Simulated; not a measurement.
# LaSb: energy and pressure over a range of volumes, part 2 of 2

How stiff is LaSb, and at what volume does the pressure vanish? The cell is scaled evenly, atoms carried along, and solved with LAPW, PAW and all-electron datasets made for the crystal.

DFT r²SCAN; a Materials Project cell. «Crystal datasets» are all-electron PAW datasets made for this crystal. Earlier steps stand in the parts before.

### Step 9. Volume × 1.06, LAPW

Contents of input.yaml:

```yaml
crystal:
  lattice:
    - [0.0, 3.345542674, 3.345542674]
    - [3.345542674, 0.0, 3.345542674]
    - [3.345542674, 3.345542674, 0.0]
  atoms:
    - { symbol: La, position: [0.0, 0.0, 0.0] }
    - { symbol: Sb, position: [0.5, 0.5, 0.5] }
kpoints:
  mp_grid: { grid: [9, 9, 9] }
scf:
  occupations: { method: fermi_dirac, width: 0.05 }
hamiltonian:
  xc: r2scan
  pseudopotentials: { kind: all_electron, lapw: { basis_error: 0.00025 } }
output:
  forces: true
  stress: true
  eigenvalues: true
```

Run with:

```sh
$ dft run input.yaml --threads 1 --pin off --max-ram 2048MiB --backend cpu --events-out ev --progress --plain --runs-dir out
```

The log of the run, shortened:

```text
LAPW: plane waves up to 6.812 Å⁻¹, error target 2.5e-4 eV per atom; small_component_spin mean_spin; Sb in spheres of 1.703 Å, 23 of its electrons in bands, Dirac shells []; La in spheres of 1.643 Å, 29 of its electrons in bands, Dirac shells []
[...]
Pseudopotentials: kind: all_electron
Pseudopotential: La, LAPW, valence charge 29, Koelling and Harmon's equation, gaussian nucleus
Pseudopotential: Sb, LAPW, valence charge 23, Koelling and Harmon's equation, gaussian nucleus
Functional definition: r2SCAN
[...]
Crystal: 2 atoms, lattice volume = 74.891 Å³
Basis set: ecut = 176.77981117019885 eV, 411 PW (Γ), exchange–correlation at level 3
Bands: 32, of which v1, the nominal top of the filled ones, is band 26 counted from 1 (25 counted from 0)
Symmetry: 48 space group operations
Space group: Fm-3m (ITA 225), of the structure as read, at distance tolerance 4.2e-5 Å
k-points: 35 of 729
[...]
the basis was enlarged: its passes take 5.2 MiB over the memory plan, 1 of 1 planned eigensolver slots
[...]
SCF iter   2: F=-407532.464158 eV  HF=-407532.464157 eV  |F-HF|=1.64e-6  |Δ(HF+E_count)|=   4.65e-6  Δρ=1.16e-5  dr2=1.08e-8  dr2_τ=8.96e-9  ethr=7.93e-11  ⟨swp⟩=3.3  Hψ=4036  notcnv=0
[...]
the run goes on from the SCF that solved its state again
SCF converged after 12 iterations
Free energy (F): -407532.464158 eV
[...]
E sigma→0 (E₀):  -407532.463653 eV
Entropy (-TS):   -0.001011 eV (-0.505 meV/atom)
Fermi energy:    11.197415 eV
[...]
--- Forces (eV/Å), atoms counted from 1 ---
  atom   1  La    -0.00000000     0.00000000    -0.00000000
  atom   2  Sb     0.00000000    -0.00000000    -0.00000000
[...]
--- Stress (GPa, compression-positive) ---
       -2.824248       0.000000      -0.000000
        0.000000      -2.824248       0.000000
       -0.000000       0.000000      -2.824248
  P = ⅓ Tr σ = -2.8242 GPa (-28.242 kbar)
--- Band table (eV; the first three rows and the last of 35) ---
[...]
```

Wall time 35 s (1 thread of Arm Neoverse V1, shared host).

In short: pressure -2.82 GPa; no gap.

### Step 10. Volume × 1.06, PAW

Edit input.yaml of step 9 so:

```diff
@@ -14,3 +14,3 @@
   xc: r2scan
-  pseudopotentials: { kind: all_electron, lapw: { basis_error: 0.00025 } }
+  pseudopotentials: { kind: paw }
 output:
@@ -19 +19,2 @@
   eigenvalues: true
+  efg: { contact_densities: true }
```

Run with:

```sh
$ dft run input.yaml --threads 1 --pin off --max-ram 2048MiB --backend cpu --events-out ev --progress --plain --runs-dir out
```

The log of the run, shortened:

```text
Sb, La: output.efg is read without spin–orbit coupling, which moves field gradients at and beside such atoms by some per cent and up to a factor of two; PAW files take it under magnetization.noncollinear and magnetization.spin_orbit
[...]
[... 4 set-up lines as earlier in the session ...]
[...]
Crystal: 2 atoms, lattice volume = 74.891 Å³
Basis set: ecut = 500 eV, 1917 PW (Γ), exchange–correlation on 144×144×144 points (64 copies of the dense FFT grid, shifted against one another)
Bands: 17, of which v1, the nominal top of the filled ones, is band 13 counted from 1 (12 counted from 0)
[... 2 set-up lines as earlier in the session ...]
[...]
  atom   1  La    -0.00000000    -0.00000000     0.00000000
  atom   2  Sb     0.00000000    -0.00000000    -0.00000000
[...]
--- Stress (GPa, compression-positive) ---
       -2.836003       0.000000      -0.000000
       -0.000000      -2.836003       0.000000
       -0.000000       0.000000      -2.836003
  P = ⅓ Tr σ = -2.8360 GPa (-28.360 kbar)
--- PAW observables at the nuclei: V_zz in 10²¹ V/m², potentials from the cell's mean, atoms counted from 1 ---
  atom   1  La V_zz =    -0.000000   η = 0.0000   by run symmetry: forbidden
            electrostatic potential = -9872.001623 V   contact ρ = 2245794.348086 e/Å³
  atom   2  Sb V_zz =    -0.000000   η = 0.0000   by run symmetry: forbidden
            electrostatic potential = -8410.295573 V   contact ρ = 1349208.890511 e/Å³
--- Band table (eV; the first three rows and the last of 35) ---
  k-point 0: bands = ["-25.4460", "-19.7215", "-19.7215", "-19.6967", "-19.6967", "-19.6967", "-8.6062", "-8.6062", "-8.6062", "-0.5318", "8.6500", "8.6500", "8.6500", "10.0357", "10.0357", "10.0357", "10.5335"]
[...]
```

Run time: 12 s. Hardware: 1 thread of Arm Neoverse V1, shared host.

In short: pressure -2.84 GPa; no gap.

### Step 11. Volume × 1.06, crystal datasets

Edit input.yaml of step 10 so:

```diff
@@ -14,3 +14,3 @@
   xc: r2scan
-  pseudopotentials: { kind: paw }
+  pseudopotentials: { kind: all_electron, datasets: crystal }
 output:
```

Run with:

```sh
$ dft run input.yaml --threads 1 --pin off --max-ram 2048MiB --backend cpu --events-out ev --progress --plain --runs-dir out
```

The log of the run, shortened:

```text
[...]
Sb, La: output.efg is read without spin–orbit coupling, which moves field gradients at and beside such atoms by some per cent and up to a factor of two; PAW files take it under magnetization.noncollinear and magnetization.spin_orbit
[...]
[... 1 set-up line as earlier in the session ...]
Pseudopotential: La, paw, valence charge 11, recommended cutoff 240 eV (normal), Koelling and Harmon's equation, gaussian nucleus
Pseudopotential: Sb, paw, valence charge 15, recommended cutoff 240 eV (normal), Koelling and Harmon's equation, gaussian nucleus
[... 1 set-up line as earlier in the session ...]
[...]
Crystal: 2 atoms, lattice volume = 74.891 Å³
Basis set: ecut = 240 eV, 609 PW (Γ), exchange–correlation on 96×96×96 points (27 copies of the dense FFT grid, shifted against one another)
Bands: 17, of which v1, the nominal top of the filled ones, is band 13 counted from 1 (12 counted from 0)
[...]
--- Forces (eV/Å), atoms counted from 1 ---
  atom   1  La    -0.00000000    -0.00000000    -0.00000000
  atom   2  Sb     0.00000000    -0.00000000    -0.00000000
[...]
--- Stress (GPa, compression-positive) ---
       -2.822880       0.000000      -0.000000
        0.000000      -2.822880      -0.000000
       -0.000000      -0.000000      -2.822880
  P = ⅓ Tr σ = -2.8229 GPa (-28.229 kbar)
--- PAW observables at the nuclei: V_zz in 10²¹ V/m², potentials from the cell's mean, atoms counted from 1 ---
  atom   1  La V_zz =    -0.000000   η = 0.0000   by run symmetry: forbidden
            electrostatic potential = -9872.681616 V   contact ρ = 2242691.180595 e/Å³
  atom   2  Sb V_zz =    -0.000000   η = 0.0000   by run symmetry: forbidden
            electrostatic potential = -8410.251621 V   contact ρ = 1347659.855446 e/Å³
--- Band table (eV; the first three rows and the last of 35) ---
  k-point 0: bands = ["-22.8788", "-17.1786", "-17.1786", "-17.1542", "-17.1542", "-17.1542", "-6.0425", "-6.0425", "-6.0425", "2.0305", "11.2174", "11.2174", "11.2174", "12.5957", "12.5957"]
[...]
```

It took 17 s on 1 thread of Arm Neoverse V1, shared host.

In short: pressure -2.82 GPa; no gap.

### Step 12. All volumes together

The rows at scale 1 come from earlier runs of the unscaled cell with the same settings.

| method | volume (Å³/atom) | F above the lowest (meV/atom) | pressure (GPa) |
| --- | --- | --- | --- |
| LAPW | 33.224 | 24.3 | 3.87 |
| LAPW | 34.619 | 2.7 | 1.20 |
| LAPW | 35.326 | 0.0 | 0.04 |
| LAPW | 36.032 | 2.2 | -1.01 |
| LAPW | 37.446 | 19.4 | -2.82 |
| PAW | 33.224 | 24.1 | 3.85 |
| PAW | 34.619 | 2.6 | 1.18 |
| PAW | 35.326 | 0.0 | 0.02 |
| PAW | 36.032 | 2.3 | -1.03 |
| PAW | 37.446 | 19.6 | -2.84 |
| crystal datasets | 33.224 | – | 3.87 |
| crystal datasets | 35.326 | – | 0.04 |
| crystal datasets | 37.446 | – | -2.82 |

### Step 13. What came out

What follows sums up all 2 parts.

```
                      quantity           value
     equilibrium volume (LAPW)  35.349 Å³/atom
           bulk modulus (LAPW)          55 GPa
its pressure derivative (LAPW)             4.0
      equilibrium volume (PAW)  35.340 Å³/atom
            bulk modulus (PAW)          55 GPa
 its pressure derivative (PAW)             4.0
```

A third-order Birch-Murnaghan fit to the LAPW pressures puts zero pressure at 35.35 Å³/atom, less than 0.1 % from the given cell, with a bulk modulus of 55 GPa. PAW's volume lies -0.03 % and its modulus less than 0.1 % from LAPW's. No thermal or zero-point expansion is included. Spin-orbit coupling is left out, though the cell holds La; in elements this heavy it can shift bands and gaps by tenths of an eV.
